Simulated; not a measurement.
**Mn3Si: convergence with k mesh**

The system is Mn3Si.

```
Mn Si
1.0
     0.00000    2.86100    2.86100
     2.86100    0.00000    2.86100
     2.86100    2.86100    0.00000
Mn Si
3 1
Direct
  0.74461 0.77229 0.74188
  0.26801 0.24357 0.24776
  0.51111 0.47493 0.50556
  0.00258 0.00280 0.98626
```

The cell isn't the ideal one: atoms moved at random, drawn with an rms of 0.05 Å.

| Property | Result |
| --- | --- |
| Program | unnamed code |
| Task | convergence study |
| Functional | PBE |
| Potentials or basis | built-in PAW |
| Cutoff | 420 eV (not typed: the program's choice for these potentials) |
| k mesh | 3 × 3 × 3 |
| Occupations | fermi-dirac, width 0.1 eV |
| Spin | collinear spin, ferromagnetic start |
| Starting moments | [4.0, 4.0, 4.0, 0.0] μB |

These are the settings of the first run; the series varies k mesh, with any setting tied to it.

Hardware: 2 threads of Arm Neoverse V2, with other jobs on the host.

Q: The values tried are 3 × 3 × 3, 4 × 4 × 4, 5 × 5 × 5, 6 × 6 × 6, 7 × 7 × 7, 9 × 9 × 9, 11 × 11 × 11, 13 × 13 × 13, loosest first. From which on does the energy stay within 1 meV/atom of the tightest run that finished?

A: From 6 × 6 × 6 on.

```csv
k mesh,"energy less the tightest run, at zero smearing (meV/atom)",pressure (GPa),largest force (eV/Å),absolute moment (μB),SCF cycles,CPU time (s),peak memory (GiB)
3 × 3 × 3,-4.87,-10.46,1.223,3.43,14,11,0.37
4 × 4 × 4,7.49,-7.21,1.109,4.36,18,24,0.45
5 × 5 × 5,-2.27,-7.53,1.215,4.34,16,40,0.51
6 × 6 × 6,0.72,-7.48,1.170,4.34,20,130,1.3
7 × 7 × 7,-0.06,-7.47,1.179,4.35,17,110,0.78
9 × 9 × 9,-0.02,-7.46,1.181,4.35,16,220,1.2
11 × 11 × 11,0.01,-7.47,1.180,4.35,16,390,1.9
13 × 13 × 13,0.00,-7.46,1.180,4.35,16,640,3
```

Against the tightest run, the pressure stays within 0.1 GPa from 5 × 5 × 5 on; the largest force stays within 0.005 eV/Å from 7 × 7 × 7 on; the absolute moment stays within 0.02 μB from 4 × 4 × 4 on. Meshes of other sizes hit other points, so gaps and Fermi surfaces needn't settle smoothly. The tightest run that finished is the yardstick and may itself not be fully converged.

Caveat, for the tightest run too: the starting moments weren't kept.
